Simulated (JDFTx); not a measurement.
# Fe (Im-3m) in JDFTx: equation of state

How stiff is Fe in PBEsol, and what volume does it want? The cell is scaled to several volumes.

All numbers are computed with JDFTx 1.7.0 (patched build); they aren't measurements. Logs are shortened: lines on timing, memory, paths and dates and some standing lists are left out, and cuts for length are marked. The log counts tension as positive stress, the text compression.

### 1 Starting point

The structure is cubic, space group Im-3m (No. 229). The conventional cell has a = 2.886 Å, b = 2.886 Å, c = 2.886 Å, α = 90.00°, β = 90.00°, γ = 90.00°. Around Fe (site symmetry m-3m) lie 8 Fe at 2.50 Å.

### 2 Equation of state, PBEsol, collinear spin, ferromagnetic start, 11.30 Å³/atom (volume scaled by 0.94)

Input file Fe.in:

```
lattice \
   -2.6712086722     2.6712086722     2.6712086722 \
    2.6712086722    -2.6712086722     2.6712086722 \
    2.6712086722     2.6712086722    -2.6712086722
coords-type Lattice
ion Fe     0.0000000000     0.0000000000     0.0000000000 1

ion-species pseudo/Fe.upf
elec-cutoff 45
elec-ex-corr gga-PBEsol
kpoint-folding 13 13 13
elec-smearing Fermi 0.0018374661
elec-n-bands 15
spintype z-spin
initial-magnetic-moments Fe 3
elec-initial-magnetization 3 no
electronic-SCF nIterations 100 energyDiffThreshold 1e-09
electronic-minimize nIterations 30 energyDiffThreshold 1e-7
forces-output-coords Cartesian

dump-name run.$VAR
dump End Ecomponents EigStats BandEigs Kpoints Forces Stress
```

Potentials or basis: PseudoDojo-SR-PBEsol-0.4.1-standard with smoothed tails.

The run is started by

```bash
jdftx -c 1 -i Fe.in -o Fe.out
```

What it wrote:

```text
*************** JDFTx 1.7.0 (patched build) ***************

Input parsed successfully to the following command list (including defaults):
[... the input with its defaults ...]

---------- Setting up symmetries ----------

Found 48 point-group symmetries of the bravais lattice
Found 48 space-group symmetries with basis
Applied RMS atom displacement 0 bohrs to make symmetries exact.

---------- Initializing the Grid ----------
R =
[     -2.67121      2.67121      2.67121  ]
[      2.67121     -2.67121      2.67121  ]
[      2.67121      2.67121     -2.67121  ]
unit cell volume = 76.2401
G =
[ 1.29573e-17    1.17609    1.17609  ]
[    1.17609 1.29573e-17    1.17609  ]
[    1.17609    1.17609 1.29573e-17  ]
Minimum fftbox size, Smin = [  28  28  28  ]
Chosen fftbox size, S = [  28  28  28  ]

---------- Exchange Correlation functional ----------
Initalized PBEsol GGA exchange.
Initalized PBEsol GGA correlation.

---------- Setting up pseudopotentials ----------
Width of ionic core gaussian charges (only for fluid interactions / plotting) set to 0

Reading pseudopotential file 'pseudo/Fe.upf':
  'Fe' pseudopotential, 'PBESOL' functional
  Generated using ONCVPSP code by D. R. Hamann
  16 valence electrons, 4 orbitals, 6 projectors, 1001 radial grid points, with lMax = 2
    3S    l: 0   occupation:  2.0   eigenvalue: -3.445850
    3P    l: 1   occupation:  6.0   eigenvalue: -2.202177
    3D    l: 2   occupation:  6.0   eigenvalue: -0.276701
    4S    l: 0   occupation:  2.0   eigenvalue: -0.195171
  Core radius for overlap checks: 1.56 bohrs.

Initialized 1 species with 1 total atoms.

Folded 1 k-points by 13x13x13 to 2197 k-points.

---------- Setting up k-points, bands, fillings ----------
Reduced to 84 k-points under symmetry.
Computing the number of bands and number of electrons
Calculating initial fillings.
nElectrons:  16.000000   nBands: 15   nStates: 168

----- Setting up reduced wavefunction bases (one per k-point) -----
average nbasis = 1099.434 , ideal nbasis = 1099.249

---------- Setting up ewald sum ----------
Optimum gaussian width for ewald sums = 1.667845 bohr.
Real space sum over 2197 unit cells with max indices [  6  6  6  ]
Reciprocal space sum over 2197 terms with max indices [  6  6  6  ]

---------- Allocating electronic variables ----------
Initializing wave functions:  linear combination of atomic orbitals
Note: number of bands (15) exceeds available atomic orbitals (10)
Fe (M=3) pseudo-atom majority spin occupations:   s ( 1 0.5 )  p ( 3 )  d ( 5 )
Fe (M=3) pseudo-atom minority spin occupations:   s ( 1 0 )  p ( 3 )  d ( 2.5 )
	FillingsUpdate:  mu: +1.277683504  nElectrons: 16.000000  magneticMoment: [ Abs: 2.00055  Tot: +2.00000 ]
LCAOMinimize: Iter:   0  F: -120.5831590085023208  |grad|_K:  7.844e-03  alpha:  1.000e+00
	FillingsUpdate:  mu: +0.930699983  nElectrons: 16.000000  magneticMoment: [ Abs: 2.41892  Tot: +2.40099 ]
LCAOMinimize: Iter:   1  F: -121.6715204213901984  |grad|_K:  5.291e-03  alpha:  3.085e-01  linmin: -2.314e-01  cgtest:  5.446e-01
	FillingsUpdate:  mu: +0.654155497  nElectrons: 16.000000  magneticMoment: [ Abs: 2.27986  Tot: +2.23202 ]
[... 16 lines of inner loops ...]
LCAOMinimize: Iter:   8  F: -121.8850497747316126  |grad|_K:  1.425e-06  alpha:  1.804e+00  linmin: -5.252e-04  cgtest: -1.107e-03
	FillingsUpdate:  mu: +0.685038744  nElectrons: 16.000000  magneticMoment: [ Abs: 2.28532  Tot: +2.18439 ]
LCAOMinimize: Iter:   9  F: -121.8850497933566714  |grad|_K:  6.696e-07  alpha:  4.836e-01  linmin: -7.998e-04  cgtest:  2.130e-04
LCAOMinimize: Converged (|Delta F|<1.000000e-06 for 2 iters).

-------- Electronic minimization -----------
Will mix electronic density at each iteration.
	FillingsUpdate:  mu: +0.685038744  nElectrons: 16.000000  magneticMoment: [ Abs: 2.28532  Tot: +2.18439 ]
	FillingsUpdate:  mu: +0.684090457  nElectrons: 16.000000  magneticMoment: [ Abs: 2.28532  Tot: +2.18439 ]
SCF: Cycle:  0   F: -121.891397358406138   dF: -6.348e-03   |Residual|: 2.378e-02   |deigs|: 5.443e-01
	FillingsUpdate:  mu: +0.679123209  nElectrons: 16.000000  magneticMoment: [ Abs: 2.27592  Tot: +2.16719 ]
SCF: Cycle:  1   F: -121.891679631613641   dF: -2.823e-04   |Residual|: 9.471e-03   |deigs|: 9.583e-03
	FillingsUpdate:  mu: +0.680660861  nElectrons: 16.000000  magneticMoment: [ Abs: 2.28772  Tot: +2.17684 ]
SCF: Cycle:  2   F: -121.891722817806084   dF: -4.319e-05   |Residual|: 3.927e-03   |deigs|: 1.660e-03
	FillingsUpdate:  mu: +0.680705891  nElectrons: 16.000000  magneticMoment: [ Abs: 2.29692  Tot: +2.18115 ]
SCF: Cycle:  3   F: -121.891723426213488   dF: -6.084e-07   |Residual|: 1.030e-03   |deigs|: 3.006e-04
	FillingsUpdate:  mu: +0.680674481  nElectrons: 16.000000  magneticMoment: [ Abs: 2.29661  Tot: +2.18160 ]
SCF: Cycle:  4   F: -121.891723551438645   dF: -1.252e-07   |Residual|: 2.435e-04   |deigs|: 1.702e-04
	FillingsUpdate:  mu: +0.680674763  nElectrons: 16.000000  magneticMoment: [ Abs: 2.29606  Tot: +2.18122 ]
SCF: Cycle:  5   F: -121.891723569321215   dF: -1.788e-08   |Residual|: 8.941e-05   |deigs|: 2.753e-04
	FillingsUpdate:  mu: +0.680674187  nElectrons: 16.000000  magneticMoment: [ Abs: 2.29584  Tot: +2.18093 ]
SCF: Cycle:  6   F: -121.891723573521929   dF: -4.201e-09   |Residual|: 2.908e-05   |deigs|: 3.288e-04
	FillingsUpdate:  mu: +0.680673692  nElectrons: 16.000000  magneticMoment: [ Abs: 2.29579  Tot: +2.18091 ]
SCF: Cycle:  7   F: -121.891723574185733   dF: -6.638e-10   |Residual|: 1.304e-05   |deigs|: 1.131e-04
	FillingsUpdate:  mu: +0.680673892  nElectrons: 16.000000  magneticMoment: [ Abs: 2.29583  Tot: +2.18094 ]
SCF: Cycle:  8   F: -121.891723574345278   dF: -1.595e-10   |Residual|: 3.898e-06   |deigs|: 2.711e-04
SCF: Converged (|Delta E|<1.000000e-09 for 2 iters).

Setting wave functions to eigenvectors of Hamiltonian

# Stress tensor in Cartesian coordinates [Eh/a0^3]:
[  0.000284983            0            0  ]
[            0  0.000284983            0  ]
[            0            0  0.000284983  ]

# Ionic positions in lattice coordinates:
ion Fe   0.000000000000000   0.000000000000000   0.000000000000000 1

# Forces in Cartesian coordinates:
force Fe  -0.000000000000000  -0.000000000000000  -0.000000000000000 1

# Energy components:
   Eewald =      -87.1930909750788459
       EH =       30.4189544778735979
     Eloc =     -101.1904745880473513
      Enl =       -6.9762904729106099
      Exc =      -17.6127213747633142
 Exc_core =        3.3260665980225150
       KE =       57.3361730840496762
-------------------------------------
     Etot =     -121.8913832508543464
       TS =        0.0003403234909334
-------------------------------------
        F =     -121.8917235743452778

IonicMinimize: Iter:   0  F: -121.891723574345278  |grad|_K:  0.000e+00
IonicMinimize: Converged (|grad|_K<1.000000e-04).

#--- Lowdin population analysis ---
# oxidation-state Fe +0.221
# magnetic-moments Fe +2.254

Dumping 'run.eigStats' ...
	eMin: -2.543250 at state 0 ( [ +0.000000 +0.000000 +0.000000 ] spin 1 )
	HOMO: +0.680050 at state 5 ( [ +0.000000 +0.000000 +0.384615 ] spin 1 )
	mu  : +0.680674
	LUMO: +0.681008 at state 83 ( [ +0.461538 +0.461538 -0.461538 ] spin 1 )
	eMax: +2.061058 at state 150 ( [ +0.230769 +0.230769 +0.230769 ] spin -1 )
	HOMO-LUMO gap: +0.000958
	Optical gap  : +0.013163 at state 152 ( [ +0.230769 +0.307692 -0.307692 ] spin -1 )
Done!
```

Wall time 38 s (1 thread of Intel Xeon 6975P-C (Granite Rapids), shared host); peak memory 0.14 GiB.

What came out:

```yaml
Free_energy: -3316.8428 eV
Pressure: -8.4 GPa
Band_gap_on_the_k_mesh: none (metal or under the smearing width)
Net_moment: 2.18 μB per cell
Absolute_moment: 2.30 μB per cell
Site_moments: Fe +2.25 μB
```

### 3 Equation of state, PBEsol, collinear spin, ferromagnetic start, 11.54 Å³/atom (volume scaled by 0.96)

Fe.in, as its differences from that of step 2:

```diff
@@ -1,5 +1,5 @@
 lattice \
-   -2.6712086722     2.6712086722     2.6712086722 \
-    2.6712086722    -2.6712086722     2.6712086722 \
-    2.6712086722     2.6712086722    -2.6712086722
+   -2.6900206206     2.6900206206     2.6900206206 \
+    2.6900206206    -2.6900206206     2.6900206206 \
+    2.6900206206     2.6900206206    -2.6900206206
 coords-type Lattice
```

Potentials or basis: PseudoDojo-SR-PBEsol-0.4.1-standard with smoothed tails.

The run is started by

```bash
jdftx -c 1 -i Fe.in -o Fe.out
```

It took 35 s on 1 thread of Intel Xeon 6975P-C (Granite Rapids), shared host; peak memory 0.15 GiB.

Results (log left out):

| Item | Value |
| --- | --- |
| Free energy | -3316.8280 eV |
| Pressure | -11.4 GPa |
| Band gap on the k mesh | none (metal or under the smearing width) |
| Net moment | 2.24 μB per cell |
| Absolute moment | 2.36 μB per cell |
| Site moments | Fe +2.32 μB |

### 4 Equation of state, PBEsol, collinear spin, ferromagnetic start, 11.78 Å³/atom (volume scaled by 0.98)

Fe.in, as its differences from that of step 3:

```diff
@@ -1,5 +1,5 @@
 lattice \
-   -2.6900206206     2.6900206206     2.6900206206 \
-    2.6900206206    -2.6900206206     2.6900206206 \
-    2.6900206206     2.6900206206    -2.6900206206
+   -2.7085730732     2.7085730732     2.7085730732 \
+    2.7085730732    -2.7085730732     2.7085730732 \
+    2.7085730732     2.7085730732    -2.7085730732
 coords-type Lattice
```

The run is started by

```bash
jdftx -c 1 -i Fe.in -o Fe.out
```

Run time: 36 s. Hardware: 1 thread of Intel Xeon 6975P-C (Granite Rapids), shared host; peak memory 0.15 GiB.

It converged, with:

```yaml
Free_energy: -3316.8094 eV
Pressure: -13.7 GPa
Band_gap_on_the_k_mesh: none (metal or under the smearing width)
Net_moment: 2.31 μB per cell
Absolute_moment: 2.44 μB per cell
Site_moments: Fe +2.39 μB
```

### 5 Equation of state, PBEsol, collinear spin, ferromagnetic start, 12.02 Å³/atom

Fe.in, as its differences from that of step 4:

```diff
@@ -1,5 +1,5 @@
 lattice \
-   -2.7085730732     2.7085730732     2.7085730732 \
-    2.7085730732    -2.7085730732     2.7085730732 \
-    2.7085730732     2.7085730732    -2.7085730732
+   -2.7268747978     2.7268747978     2.7268747978 \
+    2.7268747978    -2.7268747978     2.7268747978 \
+    2.7268747978     2.7268747978    -2.7268747978
 coords-type Lattice
```

The run is started by

```bash
jdftx -c 1 -i Fe.in -o Fe.out
```

It took 36 s on 1 thread of Intel Xeon 6975P-C (Granite Rapids), shared host; peak memory 0.15 GiB.

Results (log left out):

- Free energy: -3316.7875 eV
- Pressure: -15.6 GPa
- Band gap on the k mesh: none (metal or under the smearing width)
- Net moment: 2.38 μB per cell
- Absolute moment: 2.51 μB per cell
- Site moments: Fe +2.46 μB

### 6 Equation of state, PBEsol, collinear spin, ferromagnetic start, 12.26 Å³/atom (volume scaled by 1.02)

Fe.in, as its differences from that of step 5:

```diff
@@ -1,5 +1,5 @@
 lattice \
-   -2.7268747978     2.7268747978     2.7268747978 \
-    2.7268747978    -2.7268747978     2.7268747978 \
-    2.7268747978     2.7268747978    -2.7268747978
+   -2.7449340976     2.7449340976     2.7449340976 \
+    2.7449340976    -2.7449340976     2.7449340976 \
+    2.7449340976     2.7449340976    -2.7449340976
 coords-type Lattice
```

Potentials or basis: PseudoDojo-SR-PBEsol-0.4.1-standard with smoothed tails.

The run is started by

```bash
jdftx -c 1 -i Fe.in -o Fe.out
```

It took 39 s on 1 thread of Intel Xeon 6975P-C (Granite Rapids), shared host; peak memory 0.15 GiB.

The run converged. Its results:

- Free energy: -3316.7636 eV
- Pressure: -16.3 GPa
- Band gap on the k mesh: none (metal or under the smearing width)
- Net moment: 2.49 μB per cell
- Absolute moment: 2.63 μB per cell
- Site moments: Fe +2.58 μB

### 7 Equation of state, PBEsol, collinear spin, ferromagnetic start, 12.50 Å³/atom (volume scaled by 1.04)

Fe.in, as its differences from that of step 6:

```diff
@@ -1,5 +1,5 @@
 lattice \
-   -2.7449340976     2.7449340976     2.7449340976 \
-    2.7449340976    -2.7449340976     2.7449340976 \
-    2.7449340976     2.7449340976    -2.7449340976
+   -2.7627588444     2.7627588444     2.7627588444 \
+    2.7627588444    -2.7627588444     2.7627588444 \
+    2.7627588444     2.7627588444    -2.7627588444
 coords-type Lattice
```

The run is started by

```bash
jdftx -c 1 -i Fe.in -o Fe.out
```

Wall time 40 s (1 thread of Intel Xeon 6975P-C (Granite Rapids), shared host); peak memory 0.15 GiB.

The run converged. Its results:

| Item | Value |
| --- | --- |
| Free energy | -3316.7388 eV |
| Pressure | -17.2 GPa |
| Band gap on the k mesh | none (metal or under the smearing width) |
| Net moment | 2.57 μB per cell |
| Absolute moment | 2.72 μB per cell |
| Site moments | Fe +2.67 μB |

### 8 Equation of state, PBEsol, collinear spin, ferromagnetic start, 12.74 Å³/atom (volume scaled by 1.06)

Fe.in, as its differences from that of step 7:

```diff
@@ -1,5 +1,5 @@
 lattice \
-   -2.7627588444     2.7627588444     2.7627588444 \
-    2.7627588444    -2.7627588444     2.7627588444 \
-    2.7627588444     2.7627588444    -2.7627588444
+   -2.7803565091     2.7803565091     2.7803565091 \
+    2.7803565091    -2.7803565091     2.7803565091 \
+    2.7803565091     2.7803565091    -2.7803565091
 coords-type Lattice
```

The run is started by

```bash
jdftx -c 1 -i Fe.in -o Fe.out
```

Run time: 40 s. Hardware: 1 thread of Intel Xeon 6975P-C (Granite Rapids), shared host; peak memory 0.15 GiB.

It converged, with:

```yaml
Free_energy: -3316.7121 eV
Pressure: -18.8 GPa
Band_gap_on_the_k_mesh: none (metal or under the smearing width)
Net_moment: 2.61 μB per cell
Absolute_moment: 2.77 μB per cell
Site_moments: Fe +2.71 μB
```

### 9 Equation of state, PBEsol, collinear spin, ferromagnetic start

Potentials or basis: PseudoDojo-SR-PBEsol-0.4.1-standard with smoothed tails.

This step only gathers the single runs of the series.

What came out:

```
Equilibrium volume : 10.82 Å³/atom (rough: see the caveat)
Bulk modulus       : 232 GPa (rough)
```

Energy against volume, from the lowest point:
| volume (Å³/atom) | energy (meV/atom) |
| --- | --- |
| 11.298 | 0.00 |
| 11.538 | 14.72 |
| 11.778 | 33.37 |
| 12.019 | 55.25 |
| 12.259 | 79.15 |
| 12.499 | 103.94 |
| 12.740 | 130.69 |

Caveat: the minimum lies near or beyond the end of the volumes run; the fit is doubtful: noisy points or a state that changes with volume.
